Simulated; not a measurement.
# SrO (Fm-3m): notebook, part 2 of 2

Earlier steps stand in the parts before.

### Step 4. Relaxation of cell and atoms, PBE, target pressure 30 GPa, at which the enthalpy is minimised

Contents of input.yaml:

```yaml
crystal:
  lattice:
    - [0.0, 2.5663, 2.5663]
    - [2.5663, 0.0, 2.5663]
    - [2.5663, 2.5663, 0.0]
  atoms:
    - { symbol: Sr, position: [0.5, 0.5, 0.5] }
    - { symbol: O, position: [0.0, 0.0, 0.0] }
hamiltonian:
  xc: pbe
  pseudopotentials: { kind: paw }
kpoints:
  mp_grid: { grid: [9, 9, 9] }
scf:
  occupations: { method: fermi_dirac, width: 0.05 }
output:
  forces: true
  stress: true
  eigenvalues: true
relax:
  f_tol: 0.01
  max_steps: 40
  cell: { stress_tol: 0.05, p_target: 30.0 }
```

Potentials or basis: built-in PAW.

On the command line:

```sh
$ dft run input.yaml --threads 2 --pin off --max-ram 5632MiB --backend cpu --events-out ev --progress --plain --runs-dir out
```

Standard output:

```text
Warning: RAYON_NUM_THREADS=2 ignored (pool sized by the plan → 2); use --threads N
Engine: dft, x86_64-unknown-linux-gnu
Pseudopotentials: kind: paw
Pseudopotential: Sr, paw, valence charge 10, recommended cutoff 420 eV (normal), Sr.paw
Pseudopotential: O, paw, valence charge 6, recommended cutoff 420 eV (normal), O.paw
Functional definition: PBE
  parameter kappa = 0.804
  parameter beta = 0.06672455060314922
  exchange = pbe_x(kappa = kappa, mu = beta*pi^2/3)
  correlation = pbe_c(beta = beta)
Crystal: 2 atoms, lattice volume = 33.803 Å³
Basis set: ecut = 420 eV, 645 PW (Γ), exchange–correlation on 50×50×50 points (8 copies of the dense FFT grid, shifted against one another)
Bands: 12, of which v1, the nominal top of the filled ones, is band 8 counted from 1 (7 counted from 0)
Symmetry: 48 space group operations
[... 142 lines left out ...]
  E_smearing   = -0.000000  (= −TS)
  E_closure    = 0.000000  (closes the sum)
  Σ components = -4114.102926   (vs F -4114.102926, Δ=0.00e0)
--- Forces (eV/Å), atoms counted from 1 ---
  atom   1  Sr     0.00000000    -0.00000000    -0.00000000
  atom   2  O     -0.00000000     0.00000000     0.00000000
  max |Σ_I F_I| component: 1.12e-29 eV/Å
--- Stress (GPa, compression-positive) ---
       29.999529      -0.000000      -0.000000
       -0.000000      29.999529      -0.000000
       -0.000000      -0.000000      29.999529
  P = ⅓ Tr σ = 29.9995 GPa (299.995 kbar)
--- Band table (eV; the first three rows and the last of 35) ---
  k-point 0: bands = ["-21.5356", "-5.0556", "-2.8889", "-2.8889", "-2.8889", "10.2126", "10.2126", "10.2126", "15.7364", "16.8510", "16.8510", "16.8510"]
  k-point 1: bands = ["-21.5005", "-5.3966", "-2.9031", "-2.9031", "-2.6269", "9.8119", "9.9937", "9.9937", "16.3492", "16.7034", "17.1456", "17.1456"]
  k-point 2: bands = ["-21.4099", "-6.0621", "-2.9381", "-2.9381", "-2.1626", "8.9824", "9.4985", "9.4985", "16.6562", "17.7657", "17.9733", "17.9733"]
  k-point 34: bands = ["-21.1380", "-6.0727", "-4.0118", "-3.9786", "-2.2973", "8.8103", "9.9373", "10.0702", "16.1925", "17.4824", "20.4664", "22.6311"]
--- Relaxed structure (6 steps of the walk, 6 accepted, 2 SCFs on fresh bases) ---
  F+E_penalty+E_count = -4114.10292636 eV   max|allowed force component| = 5.982e-30 eV/Å   (the final SCF, on the basis selected at the relaxed cell)
  cell:  # Å, volume = 28.1969 Å³
    - [3.312013526369102e-34, 2.415778739161227, 2.415778739161227]
    - [2.415778739161227, -2.636857197522164e-33, 2.415778739161227]
    - [2.415778739161227, 2.415778739161227, -1.0063359764968785e-33]
  atoms:
    - { symbol: Sr, position: [0.5, 0.5, 0.5] }
    - { symbol: O, position: [-1.0944347253097848e-35, 1.0944347253094293e-35, 1.0944347253095581e-35] }
```

It took 6.3 s on 2 threads of Intel Xeon Platinum 8259CL at 2.50GHz (Skylake/Cascade Lake), shared host; peak memory 0.35 GiB.

What came out:

```yaml
Free_energy: -4114.1029 eV
Relaxed_volume: 14.10 Å³/atom
Relaxed_cell: a = 3.416 Å, b = 3.416 Å, c = 3.416 Å, α = 60.00°, β = 60.00°, γ = 60.00°
Space_group_after_relaxing_to_0.05_Å: Fm-3m (No. 225)
Energy_change_on_relaxing_the_enthalpy_is_what_falls: +256.6 meV/atom
Ionic_steps: 8
Pressure_after_relaxing: 30.0 GPa
Band_gap_on_the_k_mesh: 3.10 eV, direct
```

Step by step:
```csv
step,energy change (eV),largest force (eV/Å),volume (Å³)
1,0.0000,0.0000,33.80
2,0.3572,0.0000,29.10
3,0.5380,0.0000,28.04
4,0.4954,0.0000,28.26
5,0.4970,0.0000,28.26
6,0.5022,0.0000,28.26
7,0.5131,0.0000,28.20
8,0.5133,0.0000,28.20
```

Final structure:
```xyz
2
Lattice="0.0000 2.4158 2.4158 2.4158 0.0000 2.4158 2.4158 2.4158 0.0000" Properties=species:S:1:pos:R:3 pbc="T T T"
Sr    2.4158    2.4158    2.4158
O     0.0000    0.0000    0.0000
```

Levels at points of the mesh, in eV from the valence-band top:
| k point | band 5 | band 6 | band 7 | band 8 | band 9 | band 10 | band 11 | band 12 |
| --- | --- | --- | --- | --- | --- | --- | --- | --- |
| (0.00, 0.00, 0.00) | -13.20 | -0.09 | -0.09 | -0.09 | 5.43 | 6.54 | 6.54 | 6.54 |

Caveat: the volume moved by over 15 %; odd divisions of the mesh miss points on the zone boundary, where band edges often lie, so the gap on the mesh can be too wide; the plane-wave basis is chosen anew once the cell has moved, so the energies of steps on either side of that aren't comparable; the pressure holds a Pulay correction of +0.4 GPa for the finite cutoff.

### Step 5. Single point, PBE

input.yaml, as its differences from that of step 4:

```diff
@@ -19,5 +19 @@
   eigenvalues: true
-relax:
-  f_tol: 0.01
-  max_steps: 40
-  cell: { stress_tol: 0.05, p_target: 30.0 }
```

Potentials or basis: built-in PAW.

On the command line:

```sh
$ dft run input.yaml --threads 2 --pin off --max-ram 5632MiB --backend cpu --events-out ev --progress --plain --runs-dir out
```

Standard output:

```text
Warning: RAYON_NUM_THREADS=2 ignored (pool sized by the plan → 2); use --threads N
[... 9 set-up lines as earlier in the session ...]
Crystal: 2 atoms, lattice volume = 33.803 Å³
Basis set: ecut = 420 eV, 645 PW (Γ), exchange–correlation on 50×50×50 points (8 copies of the dense FFT grid, shifted against one another)
Bands: 12, of which v1, the nominal top of the filled ones, is band 8 counted from 1 (7 counted from 0)
[... 1 set-up line as earlier in the session ...]
[... 22 lines left out ...]
Harris-Foulkes:  -4114.616197 eV  (|F-HF|=8.02e-9)
Internal energy: -4114.616197 eV  (E = F + TS)
E sigma→0 (E₀):  -4114.616197 eV
Fermi energy:    9.703974 eV
--- Per-component energies (eV) ---
  E_band       = -56.765731
  E_kinetic    = 423.488254
  E_local      = -861.437586  (includes V_loc(G=0)·N_el)
  E_nonlocal   = 250.220242
  E_hartree    = 233.145039
  E_xc         = -249.540847
  E_vxc        = -259.392338  (∫ρ·V_xc dr)
  E_paw        = -2852.376495  (= ΣΔE_a)
  E_vpaw       = -75.935556  (= ΣTr[D̂ρ^β])
  E_aug_tail   = 0.002416  (compensation charges beyond the density's cutoff)
  E_ewald      = -1058.117221
  E_smearing   = -0.000000  (= −TS)
  E_closure    = -0.000000  (closes the sum)
  Σ components = -4114.616197   (vs F -4114.616197, Δ=0.00e0)
--- Forces (eV/Å), atoms counted from 1 ---
  atom   1  Sr    -0.00000000     0.00000000     0.00000000
  atom   2  O     -0.00000000     0.00000000    -0.00000000
  max |Σ_I F_I| component: 4.40e-30 eV/Å
--- Stress (GPa, compression-positive) ---
        3.324352      -0.000000      -0.000000
        0.000000       3.324352      -0.000000
       -0.000000       0.000000       3.324352
  P = ⅓ Tr σ = 3.3244 GPa (33.244 kbar)
--- Band table (eV; the first three rows and the last of 35) ---
  k-point 0: bands = ["-24.2890", "-7.0713", "-5.9221", "-5.9221", "-5.9221", "7.9974", "7.9974", "7.9974", "12.0453", "14.2710", "14.2710", "14.2710"]
  k-point 1: bands = ["-24.2727", "-7.3669", "-5.9319", "-5.9319", "-5.6671", "7.6318", "7.8417", "7.8417", "12.6090", "14.1337", "14.5122", "14.5122"]
  k-point 2: bands = ["-24.2310", "-7.8768", "-5.9566", "-5.9566", "-5.2606", "6.9110", "7.4823", "7.4823", "13.8627", "14.0665", "15.1850", "15.1850"]
  k-point 34: bands = ["-24.1071", "-7.8122", "-6.5505", "-6.5421", "-5.3575", "6.8699", "7.4815", "7.6063", "13.6089", "14.6278", "16.7555", "18.9296"]
```

Run time: 0.9 s. Hardware: 2 threads of Intel Xeon Platinum 8259CL at 2.50GHz (Skylake/Cascade Lake), shared host; peak memory 0.33 GiB.

Results:

| Item | Value |
| --- | --- |
| Free energy | -4114.6162 eV |
| Pressure | 3.3 GPa |
| Band gap on the k mesh | 3.37 eV, indirect (least direct gap 3.45 eV) |

Levels at points of the mesh, in eV from the valence-band top:
| k point | band 4 | band 5 | band 6 | band 7 | band 8 | band 9 | band 10 | band 11 | band 12 |
| --- | --- | --- | --- | --- | --- | --- | --- | --- | --- |
| (0.00, 0.00, 0.00) | -13.92 | -13.92 | 0.00 | 0.00 | 0.00 | 4.05 | 6.27 | 6.27 | 6.27 |

Caveat: odd divisions of the mesh miss points on the zone boundary, where band edges often lie, so the gap on the mesh can be too wide; the pressure holds a Pulay correction of +0.4 GPa for the finite cutoff.

### Step 6. Overview

| task | cell | target pressure (GPa) | gap on the mesh (eV) | pressure (GPa) |
| --- | --- | --- | --- | --- |
| relaxation of cell and atoms | relaxed to 10 GPa | 10 | 3.33 | 10.0 |
| relaxation of cell and atoms | relaxed to 20 GPa | 20 | 3.24 | 20.0 |
| relaxation of cell and atoms | relaxed to 30 GPa | 30 | 3.10 | 30.0 |
| single point | as given | - | 3.37 | 3.3 |

Alike in all rows: level PBE; potentials or basis built-in PAW; no spin polarisation; k mesh 9 × 9 × 9; cutoff (eV) 420; smearing fermi-dirac 0.05 eV.

Caveats: odd divisions of the mesh miss points on the zone boundary, where band edges often lie, so the gap on the mesh can be too wide; the plane-wave basis is chosen anew once the cell has moved, so the energies of steps on either side of that aren't comparable (some runs); the volume moved by over 15 % (some runs).

Total energies depend on the potentials used, so only differences within one code and one set of settings carry meaning.
